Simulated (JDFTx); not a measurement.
The system is HfS2.

```
Hf S
1.0
     3.63966    0.00000    0.00000
    -1.81983    3.15204    0.00000
     0.00000    0.00000    6.05556
Hf S
1 2
Cartesian
  0.0000 0.0000 0.0000
  0.0000 2.1014 1.4294
  1.8198 1.0507 4.6262
```

The cell is a database's computed one.

* Program: JDFTx 1.7.0 (patched build)
* Task: relaxation of cell and atoms
* Functional: PBEsol
* Potentials or basis: PseudoDojo-SR-PBEsol-0.4.1-standard
* Cutoff: 789 eV
* Density cutoff: 6313 eV
* k mesh: 8 × 8 × 5
* Occupations: fermi-dirac, width 0.05 eV
* Spin: no spin polarisation

At the start: pressure -1.6 GPa; volume 23.16 Å³/atom.

Q: Where does the relaxation end?

A: Over 23 steps the energy falls by 4.2 meV/atom and the volume is 22.23 Å³/atom (-4.0 %); space group P-3m1 (No. 164, to 0.05 Å).

Step by step:
```
step  energy change (eV)  largest force (eV/Å)  pressure (GPa)  volume (Å³)
   1              0.0000                0.0421           -1.64        69.47
   2             -0.0030                0.0147           -1.19        69.20
   3             -0.0069                0.0769           -0.56        68.72
   4             -0.0102                0.0980            0.05        68.07
   5             -0.0113                0.0650            0.30        67.57
   6             -0.0116                0.0098            0.10        67.47
   7             -0.0117                0.0034            0.00        67.48
   8             -0.0117                0.0008           -0.01        67.49
   9             -0.0119                0.0125           -0.01        67.48
  10             -0.0120                0.0271            0.04        67.39
  11             -0.0122                0.0537            0.07        67.13
  12             -0.0122                0.0538            0.07        67.13
  13             -0.0122                0.0457            0.03        67.13
  14             -0.0124                0.0151           -0.09        67.10
  15             -0.0125                0.0084           -0.07        67.04
  16             -0.0126                0.0177            0.04        66.91
  17             -0.0126                0.0042            0.12        66.62
  18             -0.0126                0.0260           -0.19        66.76
  19             -0.0126                0.0259           -0.19        66.76
  20             -0.0127                0.0209           -0.16        66.75
  21             -0.0127                0.0026           -0.05        66.71
  22             -0.0127                0.0013           -0.03        66.70
  23             -0.0127                0.0044           -0.01        66.69
```

Final structure:
```
Hf S
1.0
     3.59331    0.00000    0.00000
    -1.79666    3.11190    0.00000
     0.00000    0.00000    5.96399
Hf S
1 2
Direct
  0.00000 0.00000 0.00000
  0.33333 0.66667 0.24255
  0.66667 0.33333 0.75745
```

Caveat: this functional lacks dispersion, which binds the layers, so the pressure and a relaxed spacing across them are unreliable.

Time and hardware: the PBEsol cell relaxation behind this (3 atoms in its input) took 20 min on one thread of Arm Neoverse V2. Command: `jdftx -c 1 -i HfS2.in -o HfS2.out`. The host was shared with other jobs.
